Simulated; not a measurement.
MoS2: the effect of functional

Crystal: MoS2.

```
Mo S
1.0
     1.60079    0.92422    6.23093
    -1.60079    0.92422    6.23093
     0.00000   -1.84844    6.23093
Mo S
1 2
Cartesian
  0.0000 0.0000 0.0000
  0.0000 0.0000 7.7949
  0.0000 0.0000 4.6732
```

Measurements of this composition are mostly on another form, of space group No. 194.

The cell isn't the ideal one: volume scaled by 1.04.

Alike in all runs:

```yaml
Program: an electronic-structure code
Task: single point
Potentials_or_basis: all-electron LAPW, scalar-relativistic
Cutoff: 239 eV (chosen from the basis error)
Basis_error_allowed: 0.002 eV/atom
k_mesh: 10 × 10 × 10
Occupations: fermi-dirac, width 0.05 eV
Spin: no spin polarisation
```

```csv
functional,gap on the mesh (eV),pressure (GPa),largest force (eV/Å)
LDA,?,?,?
PBEsol,0.94,-5.3,0.45
r2SCAN,1.09,-1.9,0.36
```

Problem. What does the run with functional LDA give?

Solution. gap on the mesh 0.91 eV; pressure -7.8 GPa; largest force 0.62 eV/Å.

A k mesh can miss the band edges.

Wall-clock times with 3 atoms in the input: PBEsol single point, 45 s; LDA single point, 46 s; r2SCAN single point, 50 s. They ran on 2 threads of Arm Neoverse V1. The times give a sense of scale, and aren't a controlled comparison. The hosts were shared, so the times are rough. The program was a development build.
